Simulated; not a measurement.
# Calculated quadrupolar parameters for VAgO3

The cell is a Materials Project structure (computed, not necessarily an observed phase), atoms as given.

Space group C2/c (No. 15); a = 10.7398, b = 9.9078, c = 5.8029 Å, β = 111.31°.

```csv
site,Wyckoff,site symmetry,x,y,z
V,8f,1,0.8180,0.9164,0.7663
Ag5,4e,2,0.5000,0.7627,0.7500
Ag7,4e,2,0.5000,0.0848,0.7500
O9,8f,1,0.8712,0.0339,0.0202
O13,8f,1,0.3713,0.2596,0.8603
O17,8f,1,0.6505,0.0808,0.1535
```

One atom of each set is listed; the run and its k-mesh use a cell of 20 atoms with edges of 7.31, 7.31, 5.80 Å.

Computed with an electronic-structure code: DFT, PBE, plane waves and PAW, scalar-relativistic, 420 eV cutoff, Γ-centred 3×3×4 k-points, Fermi–Dirac smearing 0.02 eV.

Conventions: |V_zz| ≥ |V_yy| ≥ |V_xx|, η = (V_xx − V_yy)/V_zz, C_Q = eQV_zz/h.

⁵¹V: I = 7/2, Q = -52.00 mb; ¹⁷O: I = 5/2, Q = -25.58 mb. Nuclear quadrupole moments: year-2017 set (Pyykkö).

| site | atoms | first shell | V_zz (10²¹ V/m²) | η | C_Q (MHz) |
| --- | --- | --- | --- | --- | --- |
| V | 4 | 4 O at 1.68–1.80 Å | -3.32 | 0.26 | 4.18 |
| Ag5 | 2 | 4 O at 2.19–2.45 Å; also 4 O at 3.31–3.33 Å | -8.10 | 0.56 | – |
| Ag7 | 2 | 6 O at 2.31–2.51 Å | -2.81 | 0.38 | – |
| O9 | 4 | 2 V at 1.79–1.80 Å, angle 137°; also 2 Ag at 3.31–3.33 Å | 3.38 | 0.57 | -2.09 |
| O13 | 4 | 1 V at 1.68 Å; also 2 Ag at 2.19–2.44 Å | -4.52 | 0.44 | 2.80 |
| O17 | 4 | 1 V at 1.68 Å; also 3 Ag at 2.31–2.51 Å | -3.41 | 0.15 | 2.11 |

At O9 V_zz runs parallel to the line that joins its two neighbours (within 5°).

Ag has no stable isotope with a ground-state quadrupole moment in the table, so no C_Q is given.

Without spin–orbit coupling (the program notes it for Ag) the gradients can shift by some per cent, and by up to a factor of two, as the program warns.

The run behind this (20 atoms in its input) needed 57 s (wall time) on one thread of Arm Neoverse V1. The command was `dft run input.yaml --threads 1 --pin off --max-ram 2560MiB --backend cpu --events-out ev --progress --plain --runs-dir out`. The host was shared, so the time is rough. The program was a development build.
